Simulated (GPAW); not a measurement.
# InP (P6_3mc) in GPAW: a series of runs

One crystal, InP, is run at these levels: LDA; tasks: band structure, equation of state.

Everything below comes from runs of GPAW 26.7.0. Logs are shortened: lines on timing, memory, paths and dates and some standing lists are left out, and cuts for length are marked. The log counts tension as positive stress, the text compression.

### Step 1. Starting point

Symmetry: P6_3mc, No. 186, hexagonal system. Conventional cell: a = 4.168 Å, b = 4.168 Å, c = 6.840 Å, α = 90.00°, β = 90.00°, γ = 120.00°. In (site symmetry 3m) has 4 P at 2.55 to 2.56 Å as nearest neighbours. P (site symmetry 3m) has 4 In at 2.55 to 2.56 Å as nearest neighbours.

Measurements of this composition are mostly on another form, of space group No. 216.

### Step 2. Band structure, LDA

File run.py:

```python
from ase import Atoms
from ase.dft.bandgap import bandgap
from ase.io import write
from ase.units import GPa
from gpaw import GPAW, PW, setup_paths

setup_paths.insert(0, '.')

atoms = Atoms(['In', 'In', 'P', 'P'],
              cell=[[4.1681106533, 0.0, 0.0],
                    [-2.0840553266, 3.6096897115, 0.0],
                    [0.0, 0.0, 6.83999007]],
              scaled_positions=[[0.3333333333, 0.6666666667, 0.00019625],
                                [0.6666666667, 0.3333333333, 0.50019625],
                                [0.3333333333, 0.6666666667, 0.37480475],
                                [0.6666666667, 0.3333333333, 0.87480475]],
              pbc=True)

calc = GPAW(mode=PW(600),
            xc='LDA',
            kpts={'size': (5, 5, 3), 'gamma': True},
            occupations={'name': 'fermi-dirac', 'width': 0.05},
            nbands=31,
            convergence={'density': 1e-05, 'energy': 1e-05},
            maxiter=150,
            txt='gpaw.txt')
atoms.calc = calc
energy = atoms.get_potential_energy()
forces = atoms.get_forces()
stress = atoms.get_stress()
calc.write('gs.gpw')
write('result.traj', atoms)
print(f'Energy: {energy:.6f} eV')
print('Forces (eV/A):')
print(forces.round(4))
print('Stress (GPa):', (stress / GPa).round(3))
print('Fermi level:', round(calc.get_fermi_level(), 4), 'eV')
print(f'Gap: {bandgap(calc)[0]:.4f} eV, direct: {bandgap(calc, direct=True)[0]:.4f} eV')

path = atoms.cell.bandpath('GMKGALHA,LM,KH', npoints=80, eps=1e-4)
bs_calc = calc.fixed_density(kpts=path, symmetry='off', nbands=51,
                             convergence={'bands': 'CBM+6.0', 'eigenstates': 1e-6}, txt='bands.txt')
bs = bs_calc.band_structure()
bs.write('bs.json')
print(f'Gap on the path: {bandgap(bs_calc)[0]:.4f} eV')
```

Potentials or basis: PAW data sets generated in the run's folder for this functional, pw.

Started as:

```bash
> gpaw-setup -f LDA In P
> OMP_NUM_THREADS=1 python run.py
```

gpaw.txt:

```text
__  _  _
 | _ |_)|_||  |
 |__||  | ||/\| - 26.7.0

Input parameters:
  mode=PW(ecut=600.0),
  convergence={'density': 1e-05, 'energy': 1e-05},
  kpts=MonkhorstPack(size=(5, 5, 3), gamma=True),
  maxiter=150,
  nbands=31,
  occupations=Occupations(name='fermi-dirac', width=0.05),
  xc=XC(name='LDA')

Diagonalizing LCAO Hamiltonian
Converting LCAO to pw mode

            P

            In
        P

        In

Atoms  # Å, Bohr magnetons
|   | symbol |         x |        y |        z |    initial magnetic moments |
|---|--------|-----------|----------|----------|-----------------------------|
| 0 |     In | -0.000000 | 2.406460 | 0.001342 | ( 0.0000,  0.0000,  0.0000) |
| 1 |     In |  2.084055 | 1.203230 | 3.421337 | ( 0.0000,  0.0000,  0.0000) |
| 2 |      P | -0.000000 | 2.406460 | 2.563661 | ( 0.0000,  0.0000,  0.0000) |
| 3 |      P |  2.084055 | 1.203230 | 5.983656 | ( 0.0000,  0.0000,  0.0000) |

Unit cell  # Å
| periodic |         x |        y |        z |  lengths |     angles |
|----------|-----------|----------|----------|----------|------------|
|      yes |  4.168111 | 0.000000 | 0.000000 | 4.168111 |  90.000000 |
|      yes | -2.084055 | 3.609690 | 0.000000 | 4.168111 |  90.000000 |
|      yes |  0.000000 | 0.000000 | 6.839990 | 6.839990 | 120.000000 |

Number of symmetries: 6
Symmetry operations  # r_c * U_cc + t_c -> r_c
|   | kind |            matrix            |
|---|------|------------------------------|
| 0 |  σ   |  1, 1, 0,  0,-1, 0,  0, 0, 1 |
| 1 |  E   |  1, 0, 0,  0, 1, 0,  0, 0, 1 |
| 2 |  C3  |  0, 1, 0, -1,-1, 0,  0, 0, 1 |
| 3 |  σ   |  0,-1, 0, -1, 0, 0,  0, 0, 1 |
| 4 |  σ   | -1, 0, 0,  1, 1, 0,  0, 0, 1 |
| 5 |  C3  | -1,-1, 0,  1, 0, 0,  0, 0, 1 |

BZ-sampling:
  Number of BZ points: 75
  Number of IBZ points: 12

  Monkhorst-Pack size: [5, 5, 3]
  Monkhorst-Pack shift: [0, 0, 0]

K-points  # in reciprocal-cell coordinates
|     |                                coordinates |     weight |
|-----|--------------------------------------------|------------|
|   0 | (  0.00000000,   0.00000000,   0.00000000) | 0.01333333 |
|   1 | (  0.00000000,   0.00000000,   0.33333333) | 0.02666667 |
|   2 | (  0.20000000,   0.00000000,  -0.33333333) | 0.08000000 |
|   3 | (  0.20000000,   0.00000000,   0.00000000) | 0.08000000 |
|   4 | (  0.20000000,   0.00000000,   0.33333333) | 0.08000000 |
|   5 | (  0.40000000,  -0.20000000,   0.00000000) | 0.08000000 |
|   6 | (  0.40000000,  -0.20000000,   0.33333333) | 0.16000000 |
|   7 | (  0.40000000,   0.00000000,  -0.33333333) | 0.08000000 |
|   8 | (  0.40000000,   0.00000000,   0.00000000) | 0.08000000 |
|   9 | (  0.40000000,   0.00000000,   0.33333333) | 0.08000000 |
| ... |                                            |            |
|  11 | (  0.40000000,   0.40000000,   0.33333333) | 0.16000000 |

Plane wave coefficients: 3441
Cutoff: 600.0 eV

Spin-components: 1 (collinear spins)
Bands:           31
Projectors:      22
Spin-degeneracy: 2
Datatype:        complex128

Parallelization:
  kpt:    1
  domain: 1
  band:   1

Density:
  Valence electrons: 36.0
  Components: 1
  Grid points: [24 24 40]
  Charge: 0.0  # |e|

Potential:
  Grid points: [24 24 40]

species:
  In:
    name:    Indium
    Z:       49.0
    valence: 13
    core:    36
    charge:  0.0  # [|e|]
    compensation charges:
      type: gauss
      rc: 0.36  # [Å]
      lmax: 2
    cutoffs:
      filter: 2.09  # [Å]
      core: 2.48  # [Å]
    projectors
    | kind |    occ | energy [eV] | rcut [Å] |
    |------|--------|-------------|----------|
    |   5s |  2.000 |      -8.474 |    1.185 |
    |   5p |  1.000 |      -2.700 |    1.244 |
    |   4d | 10.000 |     -18.723 |    1.148 |
    |    s |        |      18.738 |    1.185 |
    |    p |        |      24.512 |    1.244 |
    |    d |        |       8.489 |    1.148 |

    Using partial waves for In as LCAO basis

  P:
    name:    Phosphorus
    Z:       15.0
    valence: 5
    core:    10
    charge:  0.0  # [|e|]
    compensation charges:
      type: gauss
      rc: 0.30  # [Å]
      lmax: 2
    cutoffs:
      filter: 1.69  # [Å]
      core: 1.81  # [Å]
    projectors
    | kind |    occ | energy [eV] | rcut [Å] |
    |------|--------|-------------|----------|
    |   3s |  2.000 |     -14.015 |    0.953 |
    |   3p |  3.000 |      -5.596 |    0.953 |
    |    s |        |      13.197 |    0.953 |
    |    p |        |      21.615 |    0.953 |
    |    d |        |       0.000 |    0.953 |

    Using partial waves for P as LCAO basis

Reference energy: -338213.792464  # eV

eigensolver:
  PPCG
  Converge bands: occupied
  niter=2

density mixing:
  MSR1-Mixer
  Pratt-step length: 0.05
  Maximum mixing coefficient: 0.75
  Old densities: 10
  SVD Regularization: 0.005
  Good broyden scale: 1.0
  Trust region scale: 1.0
  Backstep threshold: 4.0
  History deletion threshold: 6.0
  Fourier metric: weight=20.0, sigma=0.015

occupation numbers:
  Fermi-Dirac:
    width: 0.0500  # eV

poisson solver:
  ecut: 4800.0  # eV

xc functional:
  name: None

convergence criteria:
- Maximum integral of absolute [dens]ity change: 1e-05 electrons / valence electron
- Maximum [total energy] change in last 3 cyles: 1e-05 eV / valence electron
- Maximum integral of absolute [eigenst]ate change: 4e-08 eV^2 / valence electron
maximum number of iterations: 150

SCF iterations
|iter     | |      energy | eigst |  dens |
|---------|-|-------------|-------|-------|
|iter:   1| |  -20.458457 | -0.22 |       |
|iter:   2| |  -20.313023 | -2.12 | -1.13 |
|iter:   3| |  -19.736264 | -1.72 | -1.17 |
|iter:   4| |  -19.722887 | -3.22 | -1.74 |
|iter:   5| |  -19.721659 | -3.97 | -2.31 |
|iter:   6| |  -19.721694 | -5.30 | -3.00 |
|iter:   7| |  -19.721693c| -6.11 | -3.48 |
|iter:   8| |  -19.721692c| -6.92 | -3.78 |
|iter:   9| |  -19.721692c| -7.62c| -4.90 |
|iter:  10| |  -19.721692c| -8.33c| -5.42c|

Converged in 10 steps
Energy contributions relative to reference atoms: (reference = -338213.792464)

Energy contributions:
  Kinetic:          34.676787
  Coulomb:         -32.373265
  Zero:              0.205789
  External:          0.000000
  Xc:              -22.230843
  Entropy:          -0.000320
  Spinorbit:         0.000000
  ----------------------------
  Free energy:     -19.721853
  Extrapolated:    -19.721692

dipole moment: (0.000008, -0.000002, -19.907859)  # |e|*Ang

Fermi level: 4.721
Eigenvalues  # (at kpt = [0.000, 0.000, 0.000])
| band index |      eig [eV] | occ [0-2] |
|------------|---------------|-----------|
|          0 |        -9.721 |     2.000 |
|        ... |               |           |
|         10 |        -6.974 |     2.000 |
|         11 |        -5.276 |     2.000 |
|         12 |        -1.291 |     2.000 |
|         13 |         3.462 |     2.000 |
|         14 |         3.462 |     2.000 |
|         15 |         4.384 |     1.998 |
[... 8 lines left out ...]
|         24 |         9.805 |     0.000 |
|         25 |        11.892 |     0.000 |
|        ... |               |           |
|         30 |        13.999 |     0.000 |

Gap: 0.413 eV
Transition (v -> c):
  (s=0, k=0, n=17, [0.00, 0.00, 0.00]) -> (s=0, k=0, n=18, [0.00, 0.00, 0.00])
No difference between direct/indirect transitions

Forces  # eV/Ang
|        x |        y |        z |
|----------|----------|----------|
|  0.00000 |  0.00000 |  0.00130 |  # In   0
| -0.00000 |  0.00000 |  0.00160 |  # In   1
|  0.00000 | -0.00000 | -0.00131 |  # P    2
| -0.00000 |  0.00000 | -0.00148 |  # P    3

Stress tensor  # eV/Ang^3
|         x |         y |        z |
|-----------|-----------|----------|
|  0.017623 | -0.000000 | 0.000000 |
| -0.000000 |  0.017623 | 0.000000 |
|  0.000000 |  0.000000 | 0.018263 |

# Writing to gs.gpw (mode='')
```

Run time: 2.3 min. Hardware: 1 thread of Arm Neoverse V2, shared host; peak memory 0.51 GiB.

Results:

```yaml
Free_energy: -19.7219 eV
Pressure: -2.9 GPa
Band_gap_on_the_k_mesh: 0.41 eV, direct
Band_gap_along_the_path: 0.41 eV, direct
```

Stress tensor (GPa, compression positive):
```
-2.82  0.00  0.00
 0.00 -2.82  0.00
 0.00  0.00 -2.93
```

Levels at the corners of the path, in eV from the valence-band top:
| point | band 14 | band 15 | band 16 | band 17 | band 18 | band 19 | band 20 | band 21 | band 22 | band 23 |
| --- | --- | --- | --- | --- | --- | --- | --- | --- | --- | --- |
| Γ | -1.03 | -1.03 | -0.11 | 0.00 | 0.00 | 0.41 | 0.99 | 3.79 | 3.79 | 4.08 |
| M | -4.95 | -3.50 | -2.33 | -1.97 | -1.01 | 1.68 | 2.34 | 3.54 | 4.64 | 5.40 |
| K | -5.33 | -3.90 | -2.56 | -2.56 | -2.32 | 2.46 | 4.10 | 4.10 | 6.12 | 6.12 |
| Γ | -1.03 | -1.03 | -0.11 | 0.00 | 0.00 | 0.41 | 0.99 | 3.79 | 3.79 | 4.08 |
| A | -3.55 | -0.57 | -0.57 | -0.57 | -0.57 | 1.56 | 1.56 | 4.40 | 4.40 | 4.40 |
| L | -5.76 | -1.83 | -1.83 | -1.76 | -1.76 | 1.57 | 1.57 | 3.17 | 3.17 | 6.44 |
| H | -5.74 | -3.25 | -3.25 | -1.46 | -1.46 | 2.35 | 2.35 | 4.51 | 4.51 | 5.41 |
| A | -3.55 | -0.57 | -0.57 | -0.57 | -0.57 | 1.56 | 1.56 | 4.40 | 4.40 | 4.40 |
| L | -5.76 | -1.83 | -1.83 | -1.76 | -1.76 | 1.57 | 1.57 | 3.17 | 3.17 | 6.44 |
| M | -4.95 | -3.50 | -2.33 | -1.97 | -1.01 | 1.68 | 2.34 | 3.54 | 4.64 | 5.40 |
| K | -5.33 | -3.90 | -2.56 | -2.56 | -2.32 | 2.46 | 4.10 | 4.10 | 6.12 | 6.12 |
| H | -5.74 | -3.25 | -3.25 | -1.46 | -1.46 | 2.35 | 2.35 | 4.51 | 4.51 | 5.41 |

Caveat: spin-orbit coupling is left out, which moves the levels of the heavy elements.

### Step 3. Equation of state, LDA

File run.py:

```python
from ase.eos import EquationOfState
from ase.io import Trajectory, read
from ase.units import GPa
from gpaw import GPAW, PW, setup_paths

setup_paths.insert(0, '.')

atoms = read('InP.xyz')

traj = Trajectory('eos.traj', 'w')
volumes, energies = [], []
for x in [0.94, 0.96, 0.98, 1.0, 1.02, 1.04, 1.06]:
    a = atoms.copy()
    a.set_cell(atoms.cell * x**(1 / 3), scale_atoms=True)
    calc = GPAW(mode=PW(600),
                xc='LDA',
                kpts={'size': (5, 5, 3), 'gamma': True},
                occupations={'name': 'fermi-dirac', 'width': 0.05},
                nbands=31,
                convergence={'density': 1e-05, 'energy': 1e-05},
                maxiter=150,
                txt=f'eos-{x:.2f}.txt')
    a.calc = calc
    energies.append(a.get_potential_energy(force_consistent=True))
    volumes.append(a.get_volume())
    p = -a.get_stress()[:3].mean() / GPa
    calc.write(f'eos-{x:.2f}.gpw')
    traj.write(a)
    print(f'{x:.2f} {volumes[-1]:10.4f} A^3 {energies[-1]:14.6f} eV {p:9.3f} GPa', flush=True)

v0, e0, B = EquationOfState(volumes, energies, eos='birchmurnaghan').fit()
print(f'V0 = {v0:.4f} A^3, E0 = {e0:.6f} eV, B0 = {B / GPa:.2f} GPa')
```

File InP.xyz:

```xyz
4
Lattice="4.1681106533 0.0000000000 0.0000000000 -2.0840553266 3.6096897115 0.0000000000 0.0000000000 0.0000000000 6.8399900700" Properties=species:S:1:pos:R:3 pbc="T T T"
In    -0.0000000002      2.4064598078      0.0013423481
In     2.0840553269      1.2032299037      3.4213373831
P     -0.0000000002      2.4064598078      2.5636607682
P      2.0840553269      1.2032299037      5.9836558032
```

Potentials or basis: PAW data sets generated in the run's folder for this functional, pw.

Started as:

```bash
> gpaw-setup -f LDA In P
> OMP_NUM_THREADS=1 python run.py
```

It took 2.1 min on 1 thread of Arm Neoverse V2, shared host; peak memory 0.38 GiB.

Results (log left out):

* Equilibrium volume: 24.63 Å³/atom
* Bulk modulus at fixed shape and positions: 72 GPa
* Pressure derivative of the bulk modulus: 5.1

Energy against volume, from the lowest point:
```
volume (Å³/atom)  energy (meV/atom)
          24.184               1.88
          24.699               0.00
          25.213               2.88
          25.728               9.98
          26.242              20.81
          26.757              34.93
          27.272              51.88
```

Caveat: the cell was scaled at fixed shape and fractional positions, which overstates the stiffness of a crystal with free parameters, most of all of layers and chains.
